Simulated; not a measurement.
ScAl2: start and end of a relaxation

The cell of ScAl2 is invented: random cell by space group and Wyckoff sites (Fmmm, No. 69). Its size is a rough estimate.

start.xyz

```xyz
3
Lattice="0.0000 3.3072 4.3695 2.1106 0.0000 4.3695 2.1106 3.3072 0.0000" Properties=species:S:1:pos:R:3 pbc="T T T"
Sc    0.0000    0.0000    0.0000
Al    2.1106    4.5196    4.3695
Al    2.1106    2.0947    4.3695
```

Computed with DFT PBE, scalar-relativistic, plane waves, PAW. Cutoff 420 eV, Gaussian smearing, Γ-centred meshes. Cell and atoms relax first on a coarse mesh and then on a finer one. In between, the cell is made exact in the group found at 0.06 Å. In metals the finer mesh still leaves noise of several meV/atom or more. The steps can't lower the symmetry of their start. No spin polarisation in the relaxation; trial moments died out in a coarse test.

end.xyz

```xyz
3
Lattice="-1.5815 1.5815 5.5667 1.5815 -1.5815 5.5667 1.5815 1.5815 -5.5667" Properties=species:S:1:pos:R:3 pbc="T T T"
Sc    0.0000    0.0000    0.0000
Al    0.0000    0.0000    3.5937
Al    0.0000    0.0000    7.5398
```

The symmetry goes from Fmmm (No. 69) to I4/mmm (No. 139). The volume per atom shrinks by 8.7 %, from 20.3 to 18.6 Å³. The shortest distance goes from 2.09 Å (Sc–Al) to 2.76 Å (Al–Al). The energy falls by about 2.6 eV/atom (the start's value is from the coarse mesh). The end is written in a standard setting, so origin, axes and order of atoms can differ from the start's.

```json
{
 "Volume per atom": "18.56 Å³",
 "Density": "2.95 g/cm³",
 "Energy over the elements": "−0.25 eV/atom",
 "Gap on the 16×16×16 mesh of the 3-atom cell": "0 eV (a metal)"
}
```

Formation energies are uncorrected and refer to the elements' standard structures at the same level.

The last run used Gaussian smearing of 0.10 eV. A later test with randomly moved atoms ended 1 meV/atom lower on a coarse mesh, in Fmmm at a loose tolerance, which is no clear verdict on its stability. In all, the 3 runs took 2.3 min on 1 thread of Intel(R) Xeon(R) 6975P-C (Granite Rapids) (shared host). Another cell of ScAl2 relaxed alike, in Fd-3m (a Materials Project cell), lies 229 meV/atom lower, so this cell isn't the stable form at this level.
